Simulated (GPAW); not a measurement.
# Moving the starting magnetic order in MoCo3

```cif
data_structure
_symmetry_space_group_name_H-M 'P 1'
_symmetry_Int_Tables_number 1
_cell_length_a 3.5627
_cell_length_b 3.5627
_cell_length_c 3.5627
_cell_angle_alpha 90.000
_cell_angle_beta 90.000
_cell_angle_gamma 90.000
_cell_volume 45.22
loop_
_atom_site_label
_atom_site_type_symbol
_atom_site_fract_x
_atom_site_fract_y
_atom_site_fract_z
_atom_site_occupancy
Mo1 Mo 0.00000 0.00000 0.00000 1
Co1 Co 0.00000 0.50000 0.50000 1
Co2 Co 0.50000 0.00000 0.50000 1
Co3 Co 0.50000 0.50000 0.00000 1
```

The cell comes from a database or a generator and needn't be the stable form of this composition.

Kept alike: task single point; functional PBEsol; k mesh 8 × 8 × 8; occupations fermi-dirac, width 0.05 eV. Program: GPAW, PAW data sets generated for this functional, cutoff 600 eV. The mesh is that of the run's cell of 4 atoms. No spin-orbit coupling.

| starting magnetic order | largest site moment (μB) | moment of the cell (μB) | free energy over the lowest row (meV/atom) |
| --- | --- | --- | --- |
| afm | 0.21 | 0.49 | 0.00 |
| afm larger moments | 0.21 | 0.49 | 0.00 |
| fm | 0.21 | 0.49 | 0.00 |
| fm larger moments | 0.21 | 0.49 | 0.00 |
| nm | 0.00 | 0.00 | 0.37 |

For a metal such a mesh leaves the last digits unconverged. Moments of the cell are magnitudes, and a label names the start alone. The runs hold the magnetic state that their start led to, which needn't be the lowest. The row without spin has no moments by construction. Site moments count inside each atom's sphere or projector.

The largest site moment runs from 0.00 (nm) to 0.21 μB (afm; afm larger moments; fm; fm larger moments). The moment of the cell runs from 0.00 (nm) to 0.49 μB (afm; afm larger moments; fm; fm larger moments). The free energy is lowest at afm; afm larger moments; fm; fm larger moments, and 0.37 meV an atom higher at nm. Starts that end at one energy have found one state: afm; afm larger moments; fm; fm larger moments.

Cost: 5 timed runs behind this (PBEsol single point; inputs of 4 atoms) needed 31 s to 3.3 min of wall time each (median 95 s), on one thread of Intel Xeon 6975P-C (Granite Rapids). The hosts were shared with other jobs, which can slow a run.
